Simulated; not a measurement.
# Convergence of AgBr

```
CELL_PARAMETERS angstrom
0.00000 2.88605 2.88605
2.88605 0.00000 2.88605
2.88605 2.88605 0.00000
ATOMIC_POSITIONS crystal
Ag 0.50000 0.50000 0.50000
Br 0.00000 0.00000 0.00000
```

Atoms are numbered in the order listed.

The cell is COD entry 9011682, as deposited and not checked against the literature; nothing was relaxed.

Computed with DFT, PBE, PAW with the program's default frozen-core files, scalar-relativistic.

The runs use a Γ-centred 7×7×7 k mesh, Fermi–Dirac smearing of 0.02 eV, cutoff 420 eV, no spin polarisation. One setting is then changed at a time.

P includes the program's estimate of the Pulay (finite-basis) term, listed apart; without it the pressure would be far more sensitive to the cutoff.

| PAW cutoff (eV) | free energy less the base's (meV/atom) | P (GPa) | Pulay term in P (GPa) | gap on the mesh (eV) |
| --- | --- | --- | --- | --- |
| 420 (base) | 0.0 | 1.52 | 0.04 | 0.747 |
| 150 | 32097 | -10.05 | 723.18 | 2.110 |
| 250 | 718 | 1.61 | 34.86 | 0.865 |
| 300 | 62.0 | 1.50 | 4.60 | 0.768 |
| 600 | -1.6 | 1.52 | 0.00 | 0.747 |
| 800 | -1.7 | 1.52 | 0.00 | 0.747 |

Cost: 6 timed runs behind this (inputs of 2 atoms) took 1 to 11 s of wall time each (median 1.2 s), on one thread of AMD EPYC 9R45 (Zen 5) or Arm Neoverse V1. Launch command: `dft run input.yaml --threads 1 --pin off --max-ram 2048MiB --backend cpu --events-out ev --progress --plain --runs-dir out`. The hosts were shared with other jobs. The program was a development build.
